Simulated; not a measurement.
A plane-wave DFT run (scalar-relativistic PAW potentials unless the input names others): input and command.

```yaml
crystal:
  lattice:
    - [0.0, 0.0, -4.22197]
    - [-3.355005, 0.0, 0.0]
    - [0.0, 11.348208, -0.844394]
  atoms:
    - { symbol: Sn, position: [0.3136651, 0.0, 0.8659545] }
    - { symbol: Sn, position: [0.4136651, 0.0, 0.3659545] }
    - { symbol: Sn, position: [0.9600469, 0.5, 0.1340455] }
    - { symbol: Sn, position: [0.8600469, 0.5, 0.6340455] }
    - { symbol: O, position: [0.224018, 0.0, 0.195625] }
    - { symbol: O, position: [0.124018, 0.0, 0.695625] }
    - { symbol: O, position: [0.602268, 0.5, 0.804375] }
    - { symbol: O, position: [0.702268, 0.5, 0.304375] }
basis:
  ecutwfc: 420
  ecutrho_ratio: 1
kpoints:
  mp_grid: { grid: [6, 8, 3] }
hamiltonian:
  xc: lda
scf:
  occupations: { method: gaussian, width: 0.05 }
  max_iter: 60
output:
  forces: true
  eigenvalues: true
  stress: true
```

```bash
dft run input.yaml --threads 2 --pin off --max-ram 5120MiB --backend cpu --events-out ev --progress --plain --runs-dir out
```

Abridged log:
```
Pseudopotentials: kind: paw
Pseudopotential: Sn, paw, valence charge 14, recommended cutoff 420 eV (normal)
Pseudopotential: O, paw, valence charge 6, recommended cutoff 420 eV (normal)
Functional definition: SPW92
Crystal: 8 atoms, lattice volume = 160.744 Å³
Basis set: ecut = 420 eV, 3121 PW (Γ)
Bands: 48, of which v1, the nominal top of the filled ones, is band 40 counted from 1 (39 counted from 0)
Symmetry: 2 space group operations
Space group: Pm (ITA 6), of the structure as read, at distance tolerance 5.4e-5 Å
k-points: 50 of 144 (time reversal used)
Initial density: superposition of atomic densities (neutral atoms: chi_scale 0, normalization atom), corrected by the library's trained network
Initial wavefunctions: pseudopotential atomic-orbital guess
Functional: x = slater, c = lda
SCF iter   1: F=—  HF=-25739.187308 eV  |F-HF|=—  |Δ(HF+E_count)|=         —  Δρ=1.32e-2  dr2=2.69e-1  ethr=1.77e-3  ⟨swp⟩=6.4  Hψ=9354  notcnv=0  defer=1
SCF iter   2: F=—  HF=-25739.138556 eV  |F-HF|=—  |Δ(HF+E_count)|=   4.88e-2  Δρ=6.72e-3  dr2=4.88e-2  ethr=3.37e-4  ⟨swp⟩=2.3  Hψ=3893  notcnv=0  defer=165
SCF iter   3: F=—  HF=-25739.127451 eV  |F-HF|=—  |Δ(HF+E_count)|=   1.11e-2  Δρ=2.03e-3  dr2=3.94e-3  ethr=6.10e-5  ⟨swp⟩=2.0  Hψ=3299  notcnv=0  defer=115
automatic band count: iteration 3 solves 47 bands in place of 48: the levels show a gap, and the empty bands left out lie too high to hold charge; the band table lists the bands solved (type scf.n_extra_bands for more)
SCF iter   4: F=—  HF=-25739.126170 eV  |F-HF|=—  |Δ(HF+E_count)|=   1.28e-3  Δρ=3.90e-4  dr2=2.67e-4  ethr=4.93e-6  ⟨swp⟩=2.4  Hψ=4301  notcnv=0  defer=115
SCF iter   5: F=—  HF=-25739.126137 eV  |F-HF|=—  |Δ(HF+E_count)|=   3.29e-5  Δρ=2.96e-4  dr2=1.31e-4  ethr=3.34e-7  ⟨swp⟩=2.0  Hψ=3235  notcnv=0  defer=115
SCF iter   6: F=—  HF=-25739.126114 eV  |F-HF|=—  |Δ(HF+E_count)|=   2.31e-5  Δρ=6.98e-5  dr2=8.62e-6  ethr=1.64e-7  ⟨swp⟩=2.0  Hψ=3235  notcnv=0  defer=115
SCF iter   7: F=—  HF=-25739.126114 eV  |F-HF|=—  |Δ(HF+E_count)|=   1.46e-7  Δρ=2.06e-5  dr2=9.37e-7  ethr=1.08e-8  ⟨swp⟩=2.0  Hψ=3119  notcnv=0  defer=115
SCF iter   8: F=-25739.126115 eV  HF=-25739.126115 eV  |F-HF|=1.08e-8  |Δ(HF+E_count)|=   8.17e-8  Δρ=5.11e-6  dr2=5.86e-8  ethr=1.25e-10  ⟨swp⟩=9.1  Hψ=10713  notcnv=0
SCF 1 converged in 8 iterations: F = -25739.126115 eV  dr2 = 5.86e-8
SCF converged after 8 iterations
Free energy (F): -25739.126115 eV
Harris-Foulkes:  -25739.126115 eV  (|F-HF|=1.08e-8)
Internal energy: -25739.126115 eV  (E = F + TS)
E sigma→0 (E₀):  -25739.126115 eV
Fermi energy:    7.628057 eV
--- Forces (eV/Å), atoms counted from 1 ---
  atom   1  Sn     0.00000000    -0.88475138    -0.35466223
  atom   2  Sn     0.00000000    -0.74711916    -0.29312233
  atom   3  Sn     0.00000000     0.75925125    -0.14289381
  atom   4  Sn     0.00000000     0.66157030    -0.26809561
  atom   5  O      0.00000000     0.24754950     0.21636369
  atom   6  O      0.00000000     0.27319955     0.24953721
  atom   7  O      0.00000000    -0.19255051     0.26992103
  atom   8  O      0.00000000    -0.11634583     0.32221962
--- Stress (GPa, compression-positive) ---
       -8.212625       0.000000       0.000000
        0.000000      -7.052555       0.358620
        0.000000       0.358620      -7.476946
  P = ⅓ Tr σ = -7.5807 GPa (-75.807 kbar)
```

What should be changed?

The fault is a density cutoff too low for products of the waves, which reach up to 4 times the waves' cutoff (basis.ecutrho_ratio: not typed → 1, the first being the value of the sound run). Setting it back cures it. The log, from which this was withheld above, says: «Warning: basis.ecutrho_ratio = 1 (ecutrho = 420 eV) is below the records' recommended 1680 eV» «settings of this run that can trade accuracy for cost: basis.ecutrho_ratio < 4. Do not mix this run's numbers with those of runs without the same settings; the input reference describes each key» The run converged all the same, with an energy at zero smearing 79.63 meV/atom below the reference's, pressure -7.58 GPa, largest force 0.953 eV/Å, gap on the mesh 1.29 eV, so convergence alone doesn't show that an input is right. A reference run from the same start on usual settings converged with pressure -5.14 GPa, largest force 0.937 eV/Å, gap on the mesh 1.28 eV.

The run took 15 s on 2 threads of Intel(R) Xeon(R) Processor @ 2.70GHz, on a shared host, peak memory 0.52 GiB.